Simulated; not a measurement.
O3HI (P2_12_12_1) from a database structure at its r2SCAN+rVV10 geometry, run in a plane-wave code at 2 levels of theory. Spin-unpolarised throughout; all numbers are computed.

The HSE06 input:
```yaml
crystal:
  lattice:
    - [5.4484547627, 0.0, 0.0]
    - [0.0, 5.7812251721, 0.0]
    - [0.0, 0.0, 7.5850024082]
  atoms:
    - { symbol: H, position: [0.2589099492, 0.6754798644, 0.6321354663] }
    - { symbol: H, position: [0.7589099492, 0.8245201356, 0.3678645337] }
    - { symbol: H, position: [0.7410900508, 0.1754798644, 0.8678645337] }
    - { symbol: H, position: [0.2410900508, 0.3245201356, 0.1321354663] }
    - { symbol: I, position: [0.2897524117, 0.091689179, 0.6620671123] }
    - { symbol: I, position: [0.7897524117, 0.408310821, 0.3379328877] }
    - { symbol: I, position: [0.7102475883, 0.591689179, 0.8379328877] }
    - { symbol: I, position: [0.2102475883, 0.908310821, 0.1620671123] }
    - { symbol: O, position: [0.9275673528, 0.0252063676, 0.2565812162] }
    - { symbol: O, position: [0.4275673528, 0.4747936324, 0.7434187838] }
    - { symbol: O, position: [0.0724326472, 0.5252063676, 0.2434187838] }
    - { symbol: O, position: [0.5724326472, 0.9747936324, 0.7565812162] }
    - { symbol: O, position: [0.3399447016, 0.1968050239, 0.0796126397] }
    - { symbol: O, position: [0.8399447016, 0.3031949761, 0.9203873603] }
    - { symbol: O, position: [0.6600552984, 0.6968050239, 0.4203873603] }
    - { symbol: O, position: [0.1600552984, 0.8031949761, 0.5796126397] }
    - { symbol: O, position: [0.1000038056, 0.8342008452, 0.9460940498] }
    - { symbol: O, position: [0.6000038056, 0.6657991548, 0.0539059502] }
    - { symbol: O, position: [0.8999961944, 0.3342008452, 0.5539059502] }
    - { symbol: O, position: [0.3999961944, 0.1657991548, 0.4460940498] }
kpoints:
  mp_grid: { grid: [4, 4, 2] }
  band_path:
    path:
      - [0.0, 0.0, 0.0]
      - [0.5, 0.0, 0.0]
      - [0.5, 0.5, 0.0]
      - [0.0, 0.5, 0.0]
      - [0.0, 0.0, 0.5]
      - [0.5, 0.0, 0.5]
      - [0.5, 0.5, 0.5]
      - [0.0, 0.5, 0.5]
      - [0.229167, 0.0, 0.0]
      - [0.0, -0.0625, 0.0]
      - [0.1, 0.0, 0.0]
    npoints: 1
hamiltonian:
  xc: hse06
scf:
  occupations: { method: fixed }
  n_extra_bands: 9
output:
  forces: true
  stress: true
  eigenvalues: true
```

Main results, then, where recorded, the levels near the gap in eV from the Fermi energy (columns number the bands from 0), one row a point of the path (Γ, X, S, Y, Z, U, R, T, Γ–X (0.46), Y–Γ (0.88), Γ–X (0.20)):
```
Crystal: 20 atoms, lattice volume = 238.918 Å³
Symmetry: 4 space group operations
Space group: P212121 (ITA 19)
```
```
Basis set: ecut = 420 eV, 4677 PW (Γ)
k-points: 18 of 32
SCF 1 stopped early in 4 iterations: F = -36903.324141 eV  dr2 = 1.02e-3
Exchange kernel: α = 0.2500, screened, ω = 0.2079 Å⁻¹, Wigner–Seitz truncation, v(0) = 1040.6381 eV·Å³, q-mesh 4×4×2
SCF 2 stopped early in 7 iterations: F = -36917.071638 eV  dr2 = 2.59e-5
hybrid outer 1: dexx = +9.195e-2 eV, tail = 8.88e-4 eV
SCF 3 converged in 8 iterations: F = -36917.070892 eV  dr2 = 3.70e-9
hybrid outer 2: dexx = +1.291e-5 eV, tail = 2.47e-7 eV, Δε = 2.09e-3 eV, ΔF = 1.75e-2 eV/Å
SCF 4 converged in 2 iterations: F = -36917.070893 eV  dr2 = 2.96e-9
hybrid outer 3: dexx = +9.825e-9 eV, tail = 6.33e-9 eV, Δε = 4.90e-5 eV, ΔF = 1.14e-4 eV/Å
Free energy (F): -36917.070893 eV
Fermi energy:    4.882968 eV
--- Forces (eV/Å), atoms counted from 1 ---
  atom   1  H     -0.07809      0.15543    -0.06377
  atom   2  H     -0.07809    -0.15543      0.06377
  atom   3  H       0.07809      0.15543      0.06377
  atom   4  H       0.07809    -0.15543    -0.06377
  atom   5  I       0.45187    -0.38139    -0.41643
  atom   6  I       0.45187      0.38139      0.41643
  atom   7  I     -0.45187    -0.38139      0.41643
  atom   8  I     -0.45187      0.38139    -0.41643
  atom   9  O       0.40500    -0.11470    -0.13980
  atom  10  O       0.40500      0.11470      0.13980
  atom  11  O     -0.40500    -0.11470      0.13980
  atom  12  O     -0.40500      0.11470    -0.13980
  atom  13  O     -0.30190    -0.25748      0.28033
  atom  14  O     -0.30190      0.25748    -0.28033
  atom  15  O       0.30190    -0.25748    -0.28033
  atom  16  O       0.30190      0.25748      0.28033
  atom  17  O       0.14287      0.10964      0.44916
  atom  18  O       0.14287    -0.10964    -0.44916
  atom  19  O     -0.14287      0.10964    -0.44916
  atom  20  O     -0.14287    -0.10964      0.44916
--- Stress (GPa, compression-positive) ---
       -0.410634       0.000000       0.000000
        0.000000      -1.218152       0.000000
        0.000000       0.000000      -0.699864
  P = ⅓ Tr σ = -0.7762 GPa (-7.762 kbar)
```
```tsv
band_69	band_70	band_71	band_72	band_73	band_74
-0.544	-0.252	-0.082	4.459	4.707	4.971
-0.676	-0.219	-0.219	4.770	4.770	6.169
-0.720	-0.456	-0.456	5.271	5.271	5.286
-0.674	-0.322	-0.322	5.295	5.295	5.856
-0.631	-0.103	-0.103	4.882	4.882	5.441
-0.859	-0.200	-0.200	4.978	4.978	5.958
-0.591	-0.591	-0.591	5.451	5.451	5.451
-0.596	-0.394	-0.394	5.249	5.249	6.028
-0.637	-0.309	0.001	4.589	4.665	5.428
-0.550	-0.255	-0.092	4.462	4.745	4.988
-0.585	-0.266	-0.046	4.486	4.680	5.082
```

The HSE06 gap is indirect, 4.46 eV (Γ–X (0.46 of the way from Γ) to Γ), below the direct gap of 4.53 eV at Γ–X (0.20 of the way from Γ).

PBE0. Against the first input these blocks differ (the band path and keys that only write files left aside):
```yaml
hamiltonian:
  xc: pbe0
```

```
Basis set: ecut = 420 eV, 4677 PW (Γ)
k-points: 18 of 32
SCF 1 stopped early in 4 iterations: F = -36903.320549 eV  dr2 = 1.03e-3
Exchange kernel: α = 0.2500, full range, Wigner–Seitz truncation, v(0) = 13082.0734 eV·Å³, q-mesh 4×4×2
SCF 2 stopped early in 7 iterations: F = -36914.587363 eV  dr2 = 2.83e-5
hybrid outer 1: dexx = +1.262e-1 eV, tail = 1.09e-3 eV
SCF 3 converged in 8 iterations: F = -36914.587102 eV  dr2 = 7.82e-10
hybrid outer 2: dexx = +1.274e-5 eV, tail = 3.11e-7 eV, Δε = 2.02e-3 eV, ΔF = 1.85e-2 eV/Å
SCF 4 converged in 2 iterations: F = -36914.587103 eV  dr2 = 3.83e-9
hybrid outer 3: dexx = +1.757e-8 eV, tail = 8.36e-9 eV, Δε = 4.12e-5 eV, ΔF = 1.52e-4 eV/Å
Free energy (F): -36914.587103 eV
Fermi energy:    4.506807 eV
--- Forces (eV/Å), atoms counted from 1 ---
  atom   1  H     -0.08205      0.15457    -0.06771
  atom   2  H     -0.08205    -0.15457      0.06771
  atom   3  H       0.08205      0.15457      0.06771
  atom   4  H       0.08205    -0.15457    -0.06771
  atom   5  I       0.45548    -0.39873    -0.42124
  atom   6  I       0.45548      0.39873      0.42124
  atom   7  I     -0.45548    -0.39873      0.42124
  atom   8  I     -0.45548      0.39873    -0.42124
  atom   9  O       0.41929    -0.12485    -0.14562
  atom  10  O       0.41929      0.12485      0.14562
  atom  11  O     -0.41929    -0.12485      0.14562
  atom  12  O     -0.41929      0.12485    -0.14562
  atom  13  O     -0.30758    -0.26545      0.28515
  atom  14  O     -0.30758      0.26545    -0.28515
  atom  15  O       0.30758    -0.26545    -0.28515
  atom  16  O       0.30758      0.26545      0.28515
  atom  17  O       0.14774      0.11013      0.45707
  atom  18  O       0.14774    -0.11013    -0.45707
  atom  19  O     -0.14774      0.11013    -0.45707
  atom  20  O     -0.14774    -0.11013      0.45707
--- Stress (GPa, compression-positive) ---
       -0.547326       0.000000       0.000000
        0.000000      -1.283998       0.000000
        0.000000       0.000000      -0.853638
  P = ⅓ Tr σ = -0.8950 GPa (-8.950 kbar)
```
```tsv
band_69	band_70	band_71	band_72	band_73	band_74
-0.563	-0.263	-0.082	5.196	5.446	5.711
-0.697	-0.226	-0.226	5.511	5.511	6.925
-0.745	-0.470	-0.470	6.016	6.016	6.032
-0.693	-0.333	-0.333	6.043	6.043	6.608
-0.651	-0.109	-0.109	5.625	5.625	6.188
-0.885	-0.206	-0.206	5.722	5.722	6.713
-0.607	-0.607	-0.607	6.198	6.198	6.198
-0.615	-0.407	-0.407	5.995	5.995	6.785
-0.661	-0.321	0.002	5.327	5.404	6.175
-0.568	-0.266	-0.092	5.199	5.484	5.728
-0.608	-0.278	-0.045	5.223	5.418	5.824
```

PBE0 gives an indirect gap of 5.19 eV, from Γ–X (0.46 of the way from Γ) to Γ; the least direct gap is 5.27 eV at Γ–X (0.20 of the way from Γ). The mean pressure at these positions is -0.9 GPa, compression counted positive. The stress of a hybrid is loosely converged here.

Totals of different functionals can't be compared.

No spin-orbit coupling is included; it can move band edges with weight on the heavy atoms by tenths of an eV.

The meshes of the hybrids are coarse, so their gaps aren't converged to the digits shown.

Timing: 5 timed runs behind this (inputs of 20 atoms) took 12 s to 2.6 min of wall time each (median 84 s), on one NVIDIA H100 GPU, with 2 threads of AMD EPYC 7R13 (Zen 3). Among them: PBE band structure, 12 s; r2SCAN+rVV10 relaxation, 33 s; HSE06 single point, 1.9 min; PBE0 single point, 2.6 min. This isn't a like-for-like benchmark. The hosts were shared, so the times are rough. The program was a development build.
